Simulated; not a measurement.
Computed with an electronic-structure code, DFT PBE, scalar-relativistic, plane waves, PAW. All cells share a 420 eV cutoff and Γ-centred k meshes spaced at most about 0.3 Å⁻¹ (about 0.25 or finer for metals, 2π included). No spin polarisation.

Each guess is relaxed in cell and atoms at zero pressure, on a coarse mesh first where it starts far from rest and then on a converged one. The steps can't lower the symmetry of the start, but it can rise. Energies are static (0 K, no zero-point motion).

Two unrelaxed guesses for LuH2:

Guess 1.

Space group P6_3/mmc (No. 194). a = 2.664 Å, b = 2.664 Å, c = 10.363 Å, α = 90.00°, β = 90.00°, γ = 120.00°
```csv
atom,site,symmetry,x,y,z
Lu,2c,-6m2,0.3333,0.6667,0.2500
H,4f,3m.,0.3333,0.6667,0.6275
```

Guess 2.

Space group P6/mmm (No. 191). a = 3.009 Å, b = 3.009 Å, c = 4.163 Å, α = 90.00°, β = 90.00°, γ = 120.00°
```
atom  site  symmetry       x       y       z
  Lu    1b     6/mmm  0.0000  0.0000  0.5000
   H    2d      -6m2  0.3333  0.6667  0.5000
```

Question: Where do they end, and which end is lower?

Answer: Guess 1 ends lower, by 266 meV/atom. Guess 1: P6_3/mmc at 10.6 Å³/atom → P6_3/mmc at 10.7 Å³/atom; Guess 2: P6/mmm at 10.9 Å³/atom → P6/mmm at 14.2 Å³/atom. Counting H atoms around Lu (those within 1.25 times the shortest such distance or 1.15 times the sum of covalent radii), the end of guess 1 has Lu 8 and the end of guess 2 has Lu 6. End of guess 1. Conventional cell: a = 3.463 Å, c = 6.196 Å. Around Lu lie 8 H at 2.13–2.22 Å; H is surrounded by 1 H at 1.93 Å, 4 Lu at 2.13–2.22 Å and 3 H at 2.31 Å. End of guess 2. Conventional cell: a = 3.586 Å, c = 3.816 Å. Lu is surrounded by 6 H at 2.07 Å; H has 3 H at 2.07 Å and 3 Lu at 2.07 Å.

Cells without such a test can be saddle points. Shaken at random and relaxed again, the end of guess 1 came back. Neither end is the lowest form computed: that has the fluorite type, space group Fm-3m (No. 225), is reached from a cell as deposited in COD and lies 212 meV/atom below the better end. With hydrogen, zero-point motion can shift such differences by 10 meV/atom or more. Some structure types and database cells were kept out of the candidates from the start, so a known form may be missing.
